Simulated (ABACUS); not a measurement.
# TiNi (Pm-3m) in ABACUS: equation of state

How stiff is TiNi in PBE, and what volume does it want? The cell is scaled to several volumes.

Everything below comes from runs of ABACUS 3.10.1. Logs are shortened: lines on timing, memory, paths and dates and some standing lists are left out, and cuts for length are marked.

### 1 The crystal as given

Symmetry: Pm-3m, No. 221, cubic system. Conventional cell: a = 2.988 Å, b = 2.988 Å, c = 2.988 Å, α = 90.00°, β = 90.00°, γ = 90.00°. Around Ni (site symmetry m-3m) lie 8 Ti at 2.59 Å. Around Ti (site symmetry m-3m) lie 8 Ni at 2.59 Å.

The cell comes from a database or a generator and needn't be the stable form of this composition.

### 2 Equation of state, PBE, collinear spin, ferromagnetic start, 12.54 Å³/atom (volume scaled by 0.94)

Input file INPUT:

```
INPUT_PARAMETERS
suffix              TiNi
calculation         scf
basis_type          pw
pseudo_dir          ./
symmetry            1
dft_functional      pbe
ecutwfc             98
pseudo_rcut         10
nspin               2
nbands              20
ks_solver           dav
smearing_method     fd
smearing_sigma      0.00367493
scf_thr             1e-08
scf_nmax            100
mixing_type         broyden
mixing_beta         0.4
cal_force           1
cal_stress          1
kpar                4
```

Input file STRU:

```
ATOMIC_SPECIES
Ni 58.6934 Ni.upf
Ti 47.8670 Ti.upf

LATTICE_CONSTANT
1.8897261246

LATTICE_VECTORS
2.9270680729 0.0000000000 0.0000000000
0.0000000000 2.9270680729 0.0000000000
0.0000000000 0.0000000000 2.9270680729

ATOMIC_POSITIONS
Direct

Ni
0.0
1
0.0000000000 0.0000000000 0.0000000000 1 1 1 mag 1

Ti
0.0
1
0.5000000000 0.5000000000 0.5000000000 1 1 1 mag 1
```

Input file KPT:

```
K_POINTS
0
Gamma
9 9 9 0 0 0
```

Potentials or basis: PseudoDojo NC SR 0.4.1 PBE standard, plane waves.

Started as:

```bash
$ OMP_NUM_THREADS=1 mpirun -np 4 abacus > log
```

running log:

```text
ABACUS v3.10.1

               Atomic-orbital Based Ab-initio Computation at UStc

 ------------------------------------------------------------------------------------

 READING GENERAL INFORMATION
                           global_out_dir = OUT.TiNi/
                           global_in_card = INPUT
                               pseudo_dir = ./
                              orbital_dir =
                                    DSIZE = 4
                                    GSIZE = 1

 READING UNITCELL INFORMATION
                                    ntype = 2
                  lattice constant (Bohr) = 1.88973
              lattice constant (Angstrom) = 1

 READING ATOM TYPE 1
                               atom label = Ni
                      L=0, number of zeta = 1
                      L=1, number of zeta = 1
                      L=2, number of zeta = 1
             number of atom for this type = 1
               magnetization of element 1 = 1

 READING ATOM TYPE 2
                               atom label = Ti
                      L=0, number of zeta = 1
                      L=1, number of zeta = 1
                      L=2, number of zeta = 1
             number of atom for this type = 1
               magnetization of element 2 = 1

                        TOTAL ATOM NUMBER = 2
DIRECT COORDINATES
    atom                   x                   y                   z     mag                  vx                  vy                  vz
taud_Ni1            0.0000000000        0.0000000000        0.0000000000  1.0000        0.0000000000        0.0000000000        0.0000000000
taud_Ti1            0.5000000000        0.5000000000        0.5000000000  1.0000        0.0000000000        0.0000000000        0.0000000000

                          Volume (Bohr^3) = 169.237
                             Volume (A^3) = 25.0783

 Lattice vectors: (Cartesian coordinate: in unit of a_0)
             +2.92707                  +0                  +0
                   +0            +2.92707                  +0
                   +0                  +0            +2.92707
 Reciprocal vectors: (Cartesian coordinate: in unit of 2 pi/a_0)
            +0.341639                  -0                  +0
                   -0           +0.341639                  -0
                   +0                  -0           +0.341639
 The esolver type has been set to : ksdft_pw

                PAO radial cut off (Bohr) = 10

 Read in pseudopotential file is Ni.upf
                     pseudopotential type = NC
          exchange-correlation functional = PBE
                 nonlocal core correction = 1
                        valence electrons = 18
                                     lmax = 2
                           number of zeta = 4
                     number of projectors = 6
                           L of projector = 0
[... 5 lines left out ...]
                PAO radial cut off (Bohr) = 10

 Read in pseudopotential file is Ti.upf
                     pseudopotential type = NC
          exchange-correlation functional = PBE
                 nonlocal core correction = 1
                        valence electrons = 12
                                     lmax = 2
                           number of zeta = 4
                     number of projectors = 6
                           L of projector = 0
                           L of projector = 0
                           L of projector = 1
                           L of projector = 1
                           L of projector = 2
                           L of projector = 2
     initial pseudo atomic orbital number = 20
 The readin total magnetization is 2

 SETUP THE ELECTRONS NUMBER
            electron number of element Ni = 18
      total electron number of element Ni = 18
            electron number of element Ti = 12
      total electron number of element Ti = 12
            AUTOSET number of electrons:  = 30
                           occupied bands = 15
                                   NBANDS = 20
                                   NLOCAL = 18

%%%%%%%%%%%%%%%%%%%%%%%%%%%%%%%%%%%%%%%%%%%%%%%%%%%%%%%%%%%%%%%%%%%%%%%%%%%%%%%%%%%%%%%%%%%%%%%%%%%%%%%%%%
 Warning: the number of valence electrons in pseudopotential > 10 for Ni: [Ar] 3d8 4s2
 Warning: the number of valence electrons in pseudopotential > 4 for Ti: [Ar] 3d2 4s2
 Pseudopotentials with additional electrons can yield (more) accurate outcomes, but may be less efficient.
 If you're confident that your chosen pseudopotential is appropriate, you can safely ignore this warning.
%%%%%%%%%%%%%%%%%%%%%%%%%%%%%%%%%%%%%%%%%%%%%%%%%%%%%%%%%%%%%%%%%%%%%%%%%%%%%%%%%%%%%%%%%%%%%%%%%%%%%%%%%%

 SETUP THE PLANE WAVE BASIS
 energy cutoff for charge/potential (unit:Ry) = 392
            fft grid for charge/potential = [ 36, 36, 36 ]
                        fft grid division = [ 1, 1, 1 ]
        big fft grid for charge/potential = [ 36, 36, 36 ]
                                     nbxx = 46656
                                     nrxx = 46656

 SETUP PLANE WAVES FOR CHARGE/POTENTIAL
[... 39 lines left out ...]
                                    ibrav = 1
                                    IBRAV = 1
                                  BRAVAIS = SIMPLE CUBIC
                       LATTICE CONSTANT A = 2.92707
Original cell was already a primitive cell.
                        ROTATION MATRICES = 48
              PURE POINT GROUP OPERATIONS = 48
                   SPACE GROUP OPERATIONS = 48
                              POINT GROUP = O_h
               POINT GROUP IN SPACE GROUP = O_h

 SETUP K-POINTS
                                    nspin = 2
                   Input type of k points = Monkhorst-Pack(Gamma)
                                   nkstot = 729
                       right hand lattice = 1
(for reciprocal lattice: )
                             BRAVAIS TYPE = 1
                     BRAVAIS LATTICE NAME = 01. Cubic P (simple)
                                    ibrav = 1
                       right hand lattice = 1
(for k-lattice: )
                             BRAVAIS TYPE = 1
                     BRAVAIS LATTICE NAME = 01. Cubic P (simple)
                                    ibrav = 1
                       right hand lattice = 1
                        ROTATION MATRICES = 48
                               nkstot_ibz = 35
K-POINTS REDUCTION ACCORDING TO SYMMETRY
     IBZ    DIRECT_X    DIRECT_Y    DIRECT_Z  WEIGHT  ibz2bz
       1  0.00000000  0.00000000  0.00000000  0.0014       0
       2  0.11111111  0.00000000  0.00000000  0.0082       1
       3  0.22222222  0.00000000  0.00000000  0.0082       2
       4  0.33333333  0.00000000  0.00000000  0.0082       3
       5  0.44444444  0.00000000  0.00000000  0.0082       4
       6  0.11111111  0.11111111  0.00000000  0.0165      10
[... 22 lines left out ...]
      29  0.33333333  0.33333333  0.22222222  0.0329     192
      30  0.44444444  0.33333333  0.22222222  0.0658     193
[... 5 further k points ...]

                               nkstot now = 35
[... K-POINTS DIRECT COORDINATES: 35 rows ...]

           k-point number in this process = 9
       minimum distributed K point number = 8
[... stars of the k points ...]
                             nks(nspin=2) = 18
                          nkstot(nspin=2) = 70

[... K-POINTS CARTESIAN COORDINATES: 18 rows ...]

[... K-POINTS DIRECT COORDINATES: 18 rows ...]

 SETUP PLANE WAVES FOR WAVE FUNCTIONS
     energy cutoff for wavefunc (unit:Ry) = 98
              fft grid for wave functions = [ 36, 36, 36 ]
                    number of plane waves = 3239
                         number of sticks = 261

 PARALLEL PW FOR WAVE FUNCTIONS
     PROC   COLUMNS(POT)             PW
        1            261           3239
 --------------- sum -------------------
        1            261           3239

 SETUP NONLOCAL PSEUDOPOTENTIALS IN PLANE WAVE BASIS
 Ni non-local projectors:
 projector 1 L=0
 projector 2 L=0
 projector 3 L=1
 projector 4 L=1
 projector 5 L=2
 projector 6 L=2
 Ti non-local projectors:
 projector 1 L=0
 projector 2 L=0
 projector 3 L=1
 projector 4 L=1
 projector 5 L=2
 projector 6 L=2
      TOTAL NUMBER OF NONLOCAL PROJECTORS = 36

 Init Non-Local PseudoPotential table :
 Init Non-Local-Pseudopotential done.

                                     npwx = 2797

 Make real space PAO into reciprocal space.
       max mesh points in Pseudopotential = 1001
     dq(describe PAO in reciprocal space) = 0.01
                                    max q = 1192

 number of pseudo atomic orbitals for Ni is 4
WARNING: norm of atomic wavefunction # 4 of atomic type Ni is 0.999945, renormalized

 number of pseudo atomic orbitals for Ti is 4
WARNING: norm of atomic wavefunction # 3 of atomic type Ti is 0.999984, renormalized
WARNING: norm of atomic wavefunction # 4 of atomic type Ti is 0.999619, renormalized

 -------------------------------------------
 SELF-CONSISTENT
 -------------------------------------------
                                 init_chg = atomic

 PW ALGORITHM --------------- ION=   1  ELEC=   1--------------------------------
          total magnetism (Bohr mag/cell) = 0.642496
       absolute magnetism (Bohr mag/cell) = 0.6425
                        nelec for spin up = 15.3212
                      nelec for spin down = 14.6788
[... 177 lines left out ...]
 Density error is 8.27533000016e-09
                          Error Threshold = 9.59700965278e-11
----------------------------------------------------------
     Energy           Rydberg                 eV
----------------------------------------------------------
 E_KohnSham     -454.3360089157      -6181.5585278325
 E_KS(sigma->0) -454.3350041457      -6181.5448572358
 E_Harris       -454.3372954003      -6181.5760313535
 E_band         -29.7859876299       -405.2591523237
 E_one_elec     -216.6959464630      -2948.2996053998
 E_Hartree      125.4647965716       1707.0361317850
 E_xc           -60.4119261394       -821.9464226512
 E_Ewald        -302.6909233450      -4118.3212903732
 E_entropy(-TS) -0.0020095399        -0.0273411933
 E_descf        0.0000000000         0.0000000000
 E_exx          0.0000000000         0.0000000000
 E_Fermi        1.3218182516         17.9842599420
----------------------------------------------------------

 charge density convergence is achieved
 final etot is -6181.5585278 eV
 EFERMI = 17.984259942 eV

 STATE ENERGY(eV) AND OCCUPATIONS    NSPIN == 2
SPIN UP :
 1/9 kpoint (Cartesian) = 0.0000 0.0000 0.0000 (2777 pws)
       1       -85.7813     0.00137174
       2       -46.1539     0.00137174
       3       -46.1539     0.00137174
       4       -46.1539     0.00137174
       5       -39.0578     0.00137174
       6       -15.1584     0.00137174
[... 122 lines left out ...]
      19        20.7362    2.05710e-26
      20        26.1699    1.30799e-73

[... levels at 12 further k points ...]

------------------------------------------------------------------------------------------
 TOTAL-FORCE (eV/Angstrom)
------------------------------------------------------------------------------------------
                       Ni1         0.0000000000         0.0000000000         0.0000000000
                       Ti1         0.0000000000         0.0000000000         0.0000000000
------------------------------------------------------------------------------------------

----------------------------------------------------------------
 TOTAL-STRESS (KBAR)
----------------------------------------------------------------
       161.5904089713         0.0000000000        -0.0000000000
         0.0000000000       161.5904089713         0.0000000000
        -0.0000000000        -0.0000000000       161.5904089713
----------------------------------------------------------------
 TOTAL-PRESSURE: 161.590409 KBAR

 --------------------------------------------
 !FINAL_ETOT_IS -6181.5585278324551837 eV
 --------------------------------------------
```

Wall time 10 s (4 MPI ranks of AMD EPYC 9R45 (Zen 5), shared host); peak memory 0.4 GiB.

What came out:

| Item | Value |
| --- | --- |
| Free energy | -6181.5585 eV |
| Pressure | 16.2 GPa |
| Band gap on the k mesh | none (metal or under the smearing width) |
| Net moment | 0.00 μB per cell |
| Absolute moment | 0.00 μB per cell |

### 3 Equation of state, PBE, collinear spin, ferromagnetic start, 12.81 Å³/atom (volume scaled by 0.96)

INPUT is that of step 2.

STRU: that of step 2 with these lines changed.

```diff
@@ -8,5 +8,5 @@
 LATTICE_VECTORS
-2.9270680729 0.0000000000 0.0000000000
-0.0000000000 2.9270680729 0.0000000000
-0.0000000000 0.0000000000 2.9270680729
+2.9476819075 0.0000000000 0.0000000000
+0.0000000000 2.9476819075 0.0000000000
+0.0000000000 0.0000000000 2.9476819075
```

KPT is that of step 2.

Potentials or basis: PseudoDojo NC SR 0.4.1 PBE standard, plane waves.

Started as:

```bash
$ OMP_NUM_THREADS=1 mpirun -np 4 abacus > log
```

It took 11 s on 4 MPI ranks of AMD EPYC 9R45 (Zen 5), shared host; peak memory 0.44 GiB.

It converged, with:

```
Free energy            : -6181.6049 eV
Pressure               : 11.7 GPa
Band gap on the k mesh : none (metal or under the smearing width)
Net moment             : 0.00 μB per cell
Absolute moment        : 0.00 μB per cell
```

### 4 Equation of state, PBE, collinear spin, ferromagnetic start, 13.07 Å³/atom (volume scaled by 0.98)

INPUT is that of step 3.

STRU: that of step 3 with these lines changed.

```diff
@@ -8,5 +8,5 @@
 LATTICE_VECTORS
-2.9476819075 0.0000000000 0.0000000000
-0.0000000000 2.9476819075 0.0000000000
-0.0000000000 0.0000000000 2.9476819075
+2.9680113906 0.0000000000 0.0000000000
+0.0000000000 2.9680113906 0.0000000000
+0.0000000000 0.0000000000 2.9680113906
```

KPT is that of step 3.

Started as:

```bash
$ OMP_NUM_THREADS=1 mpirun -np 4 abacus > log
```

Run time: 12 s. Hardware: 4 MPI ranks of AMD EPYC 9R45 (Zen 5), shared host; peak memory 0.4 GiB.

Results (log left out):

```yaml
Free_energy: -6181.6369 eV
Pressure: 7.6 GPa
Band_gap_on_the_k_mesh: none (metal or under the smearing width)
Net_moment: -0.01 μB per cell
Absolute_moment: 0.01 μB per cell
```

### 5 Equation of state, PBE, collinear spin, ferromagnetic start, 13.34 Å³/atom

INPUT is that of step 4.

STRU: that of step 4 with these lines changed.

```diff
@@ -8,5 +8,5 @@
 LATTICE_VECTORS
-2.9680113906 0.0000000000 0.0000000000
-0.0000000000 2.9680113906 0.0000000000
-0.0000000000 0.0000000000 2.9680113906
+2.9880661300 0.0000000000 0.0000000000
+0.0000000000 2.9880661300 0.0000000000
+0.0000000000 0.0000000000 2.9880661300
```

KPT is that of step 4.

Started as:

```bash
$ OMP_NUM_THREADS=1 mpirun -np 4 abacus > log
```

It took 13 s on 4 MPI ranks of AMD EPYC 9R45 (Zen 5), shared host; peak memory 0.44 GiB.

It converged, with:

* Free energy: -6181.6560 eV
* Pressure: 3.9 GPa
* Band gap on the k mesh: none (metal or under the smearing width)
* Net moment: 0.00 μB per cell
* Absolute moment: 0.00 μB per cell

### 6 Equation of state, PBE, collinear spin, ferromagnetic start, 13.61 Å³/atom (volume scaled by 1.02)

INPUT is that of step 5.

STRU: that of step 5 with these lines changed.

```diff
@@ -8,5 +8,5 @@
 LATTICE_VECTORS
-2.9880661300 0.0000000000 0.0000000000
-0.0000000000 2.9880661300 0.0000000000
-0.0000000000 0.0000000000 2.9880661300
+3.0078552241 0.0000000000 0.0000000000
+0.0000000000 3.0078552241 0.0000000000
+0.0000000000 0.0000000000 3.0078552241
```

KPT is that of step 5.

Potentials or basis: PseudoDojo NC SR 0.4.1 PBE standard, plane waves.

Started as:

```bash
$ OMP_NUM_THREADS=1 mpirun -np 4 abacus > log
```

Run time: 13 s. Hardware: 4 MPI ranks of AMD EPYC 9R45 (Zen 5), shared host; peak memory 0.44 GiB.

Results (log left out):

```
Free energy            : -6181.6635 eV
Pressure               : 0.6 GPa
Band gap on the k mesh : none (metal or under the smearing width)
Net moment             : 0.00 μB per cell
Absolute moment        : 0.00 μB per cell
```

### 7 Equation of state, PBE, collinear spin, ferromagnetic start, 13.87 Å³/atom (volume scaled by 1.04)

INPUT is that of step 6.

STRU: that of step 6 with these lines changed.

```diff
@@ -8,5 +8,5 @@
 LATTICE_VECTORS
-3.0078552241 0.0000000000 0.0000000000
-0.0000000000 3.0078552241 0.0000000000
-0.0000000000 0.0000000000 3.0078552241
+3.0273872988 0.0000000000 0.0000000000
+0.0000000000 3.0273872988 0.0000000000
+0.0000000000 0.0000000000 3.0273872988
```

KPT is that of step 6.

Started as:

```bash
$ OMP_NUM_THREADS=1 mpirun -np 4 abacus > log
```

It took 16 s on 4 MPI ranks of AMD EPYC 9R45 (Zen 5), shared host; peak memory 0.44 GiB.

Results (log left out):

```
Free energy            : -6181.6604 eV
Pressure               : -2.4 GPa
Band gap on the k mesh : none (metal or under the smearing width)
Net moment             : -0.01 μB per cell
Absolute moment        : 0.01 μB per cell
```

### 8 Equation of state, PBE, collinear spin, ferromagnetic start, 14.14 Å³/atom (volume scaled by 1.06)

INPUT is that of step 7.

STRU: that of step 7 with these lines changed.

```diff
@@ -8,5 +8,5 @@
 LATTICE_VECTORS
-3.0273872988 0.0000000000 0.0000000000
-0.0000000000 3.0273872988 0.0000000000
-0.0000000000 0.0000000000 3.0273872988
+3.0466705404 0.0000000000 0.0000000000
+0.0000000000 3.0466705404 0.0000000000
+0.0000000000 0.0000000000 3.0466705404
```

KPT is that of step 7.

Started as:

```bash
$ OMP_NUM_THREADS=1 mpirun -np 4 abacus > log
```

Run time: 17 s. Hardware: 4 MPI ranks of AMD EPYC 9R45 (Zen 5), shared host; peak memory 0.44 GiB.

Results (log left out):

| Item | Value |
| --- | --- |
| Free energy | -6181.6478 eV |
| Pressure | -5.1 GPa |
| Band gap on the k mesh | none (metal or under the smearing width) |
| Net moment | -0.02 μB per cell |
| Absolute moment | 0.02 μB per cell |

### 9 Equation of state, PBE, collinear spin, ferromagnetic start

Potentials or basis: PseudoDojo NC SR 0.4.1 PBE standard, plane waves.

This step only gathers the single runs of the series.

Results:

```yaml
Equilibrium_volume: 13.66 Å³/atom
Bulk_modulus: 158 GPa
Pressure_derivative_of_the_bulk_modulus: 4.2
```

Energy against volume, from the lowest point:
```csv
volume (Å³/atom),energy (meV/atom)
12.539,52.47
12.806,29.29
13.073,13.27
13.340,3.72
13.606,0.00
13.873,1.54
14.140,7.82
```
